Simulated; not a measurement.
Li3Bi: equation of state with PBE

Crystal: Li3Bi.

```
Bi Li
1.0
     0.00000    3.34550    3.34550
     3.34550    0.00000    3.34550
     3.34550    3.34550    0.00000
Bi Li
1 3
Cartesian
  0.0000 0.0000 0.0000
  1.6727 1.6727 1.6727
  3.3455 3.3455 3.3455
  5.0182 5.0182 5.0182
```

The cell comes from a database or a generator and needn't be the stable form of this composition.

| Item | Value |
| --- | --- |
| Program | unnamed code |
| Task | equation of state |
| Functional | PBE |
| Potentials or basis | built-in PAW |
| Cutoff | 420 eV |
| Density cutoff | 1680 eV |
| k mesh | 7 × 7 × 7 |
| Occupations | fermi-dirac, width 0.05 eV |
| Spin | no spin polarisation |

```
Equilibrium volume                      : 18.99 Å³/atom
Bulk modulus                            : 28 GPa
Pressure derivative of the bulk modulus : 3.9
```

Energy against volume, from the lowest point:
| volume (Å³/atom) | energy (meV/atom) |
| --- | --- |
| 17.599 | 10.18 |
| 17.973 | 5.24 |
| 18.348 | 2.00 |
| 18.722 | 0.30 |
| 19.096 | 0.00 |
| 19.471 | 0.98 |
| 19.845 | 3.10 |

All runs of the series together: 5.7 s on 2 threads of AMD EPYC 7B13 (Zen 3), with other jobs on the host.
